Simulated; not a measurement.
**Sensitivity of the gradients in AsHPbO₄ to the input**

Cell: a computed structure from the Materials Project (it need not be an observed phase).

Space group Pc (No. 7); a = 4.9887, b = 6.8801, c = 5.9550 Å, β = 95.48°.

| site | Wyckoff | site symmetry | x | y | z |
| --- | --- | --- | --- | --- | --- |
| H | 2a | 1 | 0.4809 | 0.5247 | 0.9885 |
| As | 2a | 1 | 0.5065 | 0.7942 | 0.7425 |
| Pb | 2a | 1 | 0.9968 | 0.1984 | 0.7554 |
| O7 | 2a | 1 | 0.2477 | 0.9308 | 0.6123 |
| O8 | 2a | 1 | 0.7500 | 0.9324 | 0.8938 |
| O11 | 2a | 1 | 0.3609 | 0.6486 | 0.9431 |
| O12 | 2a | 1 | 0.6411 | 0.6453 | 0.5524 |

One atom of each set is listed.

Reference run. Level of theory: DFT, PBE, plane waves and PAW, scalar-relativistic, 420 eV cutoff, Γ-centred 5×4×4 k-points, Fermi–Dirac smearing 0.02 eV.

Problem. The input is changed as follows: `scf.occupations.width`: 0.02 → not typed; `scf.occupations.method`: fermi_dirac → tetrahedron_uncorrected; `scf.n_extra_bands`: not typed → 16. What happens to V_zz (10²¹ V/m²) and η?

Solution. 

| site | V_zz reference | η reference | V_zz changed | η changed |
| --- | --- | --- | --- | --- |
| H | 1.49 | 0.25 | 1.49 | 0.25 |
| As | 5.41 | 0.34 | 5.41 | 0.34 |
| Pb | -15.25 | 0.55 | -15.25 | 0.55 |
| O7 | 13.68 | 0.47 | 13.68 | 0.47 |
| O8 | 13.45 | 0.51 | 13.45 | 0.51 |
| O11 | 12.11 | 0.90 | 12.11 | 0.90 |
| O12 | 13.71 | 0.27 | 13.71 | 0.27 |

All printed values agree. The gap of 3.2 eV is far wider than the smearing, so the levels stay full or empty whatever the smearing's form; with a small gap this would fail. SCF iterations: 9 and 9. New warnings: band table not solved further.

On the reference run: The largest force is 0.4 eV/Å, so the atoms aren't at the calculated equilibrium and relaxing them would move these values. Spin–orbit coupling is left out, which by the program's warning shifts gradients at and beside Pb by some per cent, and by up to a factor of two.

Of two timed runs behind this (inputs of 14 atoms), the shorter took 24 s of wall time and the longer 29 s, on one thread of AMD EPYC 9R45 (Zen 5). Launch command: `dft run input.yaml --threads 1 --pin off --max-ram 2560MiB --backend cpu --events-out ev --progress --plain --runs-dir out`. The hosts were shared, so the times are rough. The program was a development build.
